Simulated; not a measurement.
Sensitivity of the gradients in Rb3Sb2Br9 to the input

This input was run with an electronic-structure code:

```yaml
crystal:
  lattice:
    - [7.8528660374, 0.0, 0.0]
    - [-3.9264330187, 6.8007814809, 0.0]
    - [0.0, 0.0, 9.7045511801]
  atoms:
    - { symbol: Rb, position: [0.0, 0.0, 0.0] }
    - { symbol: Rb, position: [0.6666666667, 0.3333333333, 0.66742596] }
    - { symbol: Rb, position: [0.3333333333, 0.6666666667, 0.33257404] }
    - { symbol: Sb, position: [0.6666666667, 0.3333333333, 0.19074586] }
    - { symbol: Sb, position: [0.3333333333, 0.6666666667, 0.80925414] }
    - { symbol: Br, position: [0.83125721, 0.16874279, 0.34029986] }
    - { symbol: Br, position: [0.83125721, 0.66251442, 0.34029986] }
    - { symbol: Br, position: [0.33748558, 0.16874279, 0.34029986] }
    - { symbol: Br, position: [0.66251442, 0.83125721, 0.65970014] }
    - { symbol: Br, position: [0.16874279, 0.33748558, 0.65970014] }
    - { symbol: Br, position: [0.5, 0.5, 0.0] }
    - { symbol: Br, position: [0.5, 0.0, 0.0] }
    - { symbol: Br, position: [0.0, 0.5, 0.0] }
    - { symbol: Br, position: [0.16874279, 0.83125721, 0.65970014] }
kpoints:
  mp_grid: { grid: [6, 6, 4] }
scf:
  occupations: { method: fermi_dirac, width: 0.02 }
hamiltonian:
  xc: pbe
  pseudopotentials: { kind: paw }
output:
  forces: true
  stress: true
  populations: true
  efg:
    quadrupole_moments_barn: { Rb: 0.1335, Sb: -0.543, Br: 0.2579 }
    contact_densities: true
```

It converged. Of its output the block on the nuclei alone is shown, without the SCF iterations, energies, forces and stress (one atom of each set):

```
--- PAW observables at the nuclei: V_zz in 10²¹ V/m², potentials from the cell's mean, atoms counted from 1 ---
  atom   1  Rb V_zz =    +0.308178   η = 0.0000   by run symmetry: allowed   C_q = +0.9948 MHz
            electrostatic potential = -5303.372326 V   contact ρ = 361967.813447 e/Å³
  atom   2  Rb V_zz =    -0.040845   η = 0.0000   by run symmetry: allowed   C_q = -0.1318 MHz
            electrostatic potential = -5303.473411 V   contact ρ = 361967.967987 e/Å³
  atom   4  Sb V_zz =    -3.776404   η = 0.0000   by run symmetry: allowed   C_q = +49.5830 MHz
            electrostatic potential = -8401.906724 V   contact ρ = 1350215.448697 e/Å³
  atom   6  Br V_zz =   +30.806873   η = 0.0107   by run symmetry: allowed   C_q = +192.1115 MHz
            electrostatic potential = -4905.405077 V   contact ρ = 293245.120788 e/Å³
  atom  11  Br V_zz =   +27.148252   η = 0.0385   by run symmetry: allowed   C_q = +169.2963 MHz
            electrostatic potential = -4905.513421 V   contact ρ = 293243.835515 e/Å³
```

Problem. Can these gradients be trusted, and how do they compare with a run on standard settings?

Solution. They agree with the standard run. Against the standard input the change is `kpoints.mp_grid.grid`: [4, 4, 3] → [6, 6, 4]. A site carries the number of its first atom; V_zz in 10²¹ V/m².

```csv
site,V_zz standard,η standard,V_zz here,η here
Rb1,0.31,0.00,0.31,0.00
Rb2,-0.041,0.00,-0.041,0.00
Sb,-3.77,0.00,-3.78,0.00
Br6,30.8,0.01,30.8,0.01
Br11,27.1,0.04,27.1,0.04
```

No V_zz moves by more than 0.01. SCF iterations: 7 and 7.

On the reference run: Without spin–orbit coupling (the program notes it for Rb and Sb) the gradients can shift by some per cent, and by up to a factor of two, as the program warns. With these PAW files V_zz is typically within 2 to 3 % of all-electron values, but misses above 10 % occur on Sb.

Time and hardware: of two timed runs behind this (inputs of 14 atoms), the shorter took 31 s of wall time and the longer 76 s, on one thread of Arm Neoverse V2. Launch command: `dft run input.yaml --threads 1 --pin off --max-ram 2560MiB --backend cpu --events-out ev --progress --plain --runs-dir out`. The hosts were shared with other jobs. The program was a development build.
